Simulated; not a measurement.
## Al$_{2}$O$_{3}$ (R3m)

Level of theory: DFT r2SCAN, scalar-relativistic, plane waves, PAW.

Settings: cutoff 500 eV, Γ-centred mesh 12×12×12 on the computed 5-atom cell, Gaussian smearing of 0.02 eV; no spin polarisation.

The structure is relaxed at this level of theory with its symmetry kept. This form isn't the usual stable structure of the compound.

It takes space group R3m (No. 160, trigonal). The conventional cell has a = 3.003 Å, b = 3.003 Å, c = 17.340 Å, α = 90.00°, β = 90.00°, γ = 120.00°. Al (site symmetry 3m) is surrounded by 6 O at 1.96 to 1.98 Å. Around Al (site symmetry 3m) lie 5 O at 1.73 to 1.96 Å. O (site symmetry 3m) has 3 Al at 1.73 Å as nearest neighbours. O (site symmetry 3m) has 4 Al at 1.93 to 1.98 Å as nearest neighbours. O (site symmetry 3m) is surrounded by 4 Al at 1.96 Å.

| Item | Value |
| --- | --- |
| Volume per atom | 9.03 Å³ |
| Formation energy from the elements' standard states (uncorrected) | -3.202 eV/atom |
| Generalised Kohn–Sham band gap | 5.07 eV, direct at Γ |
| Löwdin character of the top 1 eV of the valence band | O 2p 97 % |
| Löwdin character of the lowest 1 eV of the conduction band | Al 3s 40 %, O 2s 34 %, Al 3p 16 % |
| Electron masses at the edge by Cartesian direction of the computed cell, whose vectors are (1.501, 0.867, 5.780), (-1.501, 0.867, 5.780), (0.000, -1.734, 5.780) Å (m_e; degenerate bands sorted by energy; no spin-orbit coupling) | x: 0.36; y: 0.36; z: 0.43 |
| Hole masses at the edge by Cartesian direction of the computed cell, whose vectors are (1.501, 0.867, 5.780), (-1.501, 0.867, 5.780), (0.000, -1.734, 5.780) Å (m_e; degenerate bands sorted by energy; no spin-orbit coupling) | x: 1.6; y: 1.6; z: 0.40 |
| Bulk modulus | 233 GPa |
| Its pressure derivative | 4.0 |
| Electronic dielectric constant xx, yy, zz of the computed cell, whose vectors are (1.501, 0.867, 5.780), (-1.501, 0.867, 5.780), (0.000, -1.734, 5.780) Å (independent particles) | 3.1, 3.1, 2.9 |
| Bader charges (e) | Al (1 in the cell) 2.58, Al (1 in the cell) 2.59, O (1 in the cell) -1.73, O (1 in the cell) -1.72, O (1 in the cell) -1.72 |

1 further run of this set didn't finish or converge.

Time and hardware: 10 of the runs behind this took 4.1 s to 6.6 min of wall time each (median 2 min), on one thread of Arm Neoverse V2 or Intel Xeon at 2.7 GHz (where recorded). Of these: r2SCAN fixed-volume relaxation (4 runs), 1.9 to 3.3 min each; r2SCAN single point, 2.9 min; r2SCAN cell relaxation, 4.1 min. Launch command of the longest: `dft run input.yaml --threads 1 --pin off --max-ram 2560MiB --backend cpu --events-out ev --progress --plain --runs-dir out`. This isn't a like-for-like benchmark. Some hosts were shared, and the program was a development build.
